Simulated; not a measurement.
Runs of the program on LuSb. Symmetry: Fm-3m, No. 225, cubic system. The conventional cell has a = 6.079 Å, b = 6.079 Å, c = 6.079 Å, α = 90.00°, β = 90.00°, γ = 90.00°. Lu (site symmetry m-3m) is surrounded by 6 Sb at 3.04 Å. Sb (site symmetry m-3m) has 6 Lu at 3.04 Å as nearest neighbours. The cell is a database's computed one.

| task | level | spin | cell | k mesh | cutoff (eV) | points for each segment of the path | gap on the mesh (eV) | pressure (GPa) |
| --- | --- | --- | --- | --- | --- | --- | --- | --- |
| band structure | PBEsol | SOC, no magnetisation | as given | 6 × 6 × 6 | 420 | 14 | none | -2.8 |
| band structure | BLYP | off | as given | 8 × 8 × 8 | 420 | 14 | none | 3.7 |
| band structure | r2SCAN | off | as given | 8 × 8 × 8 | 500 | 14 | none | -0.1 |
| relaxation of cell and atoms | RPBE | off | relaxed | 8 × 8 × 8 | 420 | - | none | 0.0 |
| band structure | revPBE | off | as given | 8 × 8 × 8 | 420 | 14 | none | (a) |

Alike in all rows: potentials or basis built-in PAW; smearing fermi-dirac 0.05 eV.

Q: Estimate the missing entries.

A: (a) 1.9.

Caveats: the PAW data sets come from PBE, with cores solved anew for the run's functional, which leaves a small shift of forces and pressure; spin-orbit coupling is left out, which moves the levels of the heavy elements (some runs); the plane-wave basis is chosen anew once the cell has moved, so the energies of steps on either side of that aren't comparable (some runs).

A k mesh can miss the band edges, and rows without SOC leave out spin-orbit coupling on Lu, Sb.

A gap of «none» marks a metal or a gap under the smearing width.

Wall-clock times with 2 atoms in the input: revPBE band structure, 2.3 s; BLYP band structure, 2.6 s; RPBE cell relaxation, 4.6 s; r2SCAN band structure, 6.2 s; PBEsol band structure with spin-orbit coupling, 26 s. They ran on 2 threads of Intel Xeon Platinum 8488C (Sapphire Rapids). Launch command: `dft run input.yaml --threads 2 --pin off --max-ram 5632MiB --backend cpu --events-out ev --progress --plain --runs-dir out`. This isn't a like-for-like benchmark. The hosts were shared, and the program was a development build.
